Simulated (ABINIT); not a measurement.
ZrO2:

```
Zr O
1.0
     0.00000    2.54507    2.54507
     2.54507    0.00000    2.54507
     2.54507    2.54507    0.00000
Zr O
1 2
Cartesian
  0.0000 0.0000 0.0000
  3.8176 3.8176 3.8176
  1.2725 1.2725 1.2725
```

Measurements of this composition are mostly on another form, of space group No. 14.

Base run:

| Property | Result |
| --- | --- |
| Program | ABINIT 10.8.3 (patched build) |
| Functional | PBE |
| Potentials or basis | JTH PAW PBE v2.0 |
| Cutoff | 626 eV |
| k mesh | 9 × 9 × 9 |
| Occupations | fermi-dirac, width 0.05 eV |
| Spin | no spin polarisation |

Its results: band gap on the k mesh 3.40 eV, indirect (least direct gap 3.89 eV); pressure 3.1 GPa.

**Question.** The run is repeated on the same cell with these changes: functional from PBE to PBEsol. What comes out?

**Answer.** Band gap on the k mesh 3.33 eV, indirect (least direct gap 3.82 eV); pressure -4.3 GPa.

PBEsol binds more tightly than PBE, so the same cell stands under less pressure.

Caveats: an odd mesh through Γ misses points on the zone boundary, where band edges often lie (some runs); the PAW data sets were made with another functional, which shifts forces and pressure a little (some runs).

Wall times with 3 atoms in the input: PBE single point, 26 s; PBEsol band structure, 80 s. They ran on one thread of Arm Neoverse V1. Launch command: `abinit run.abi > log 2>&1`. This isn't a like-for-like benchmark. The hosts were shared with other jobs.
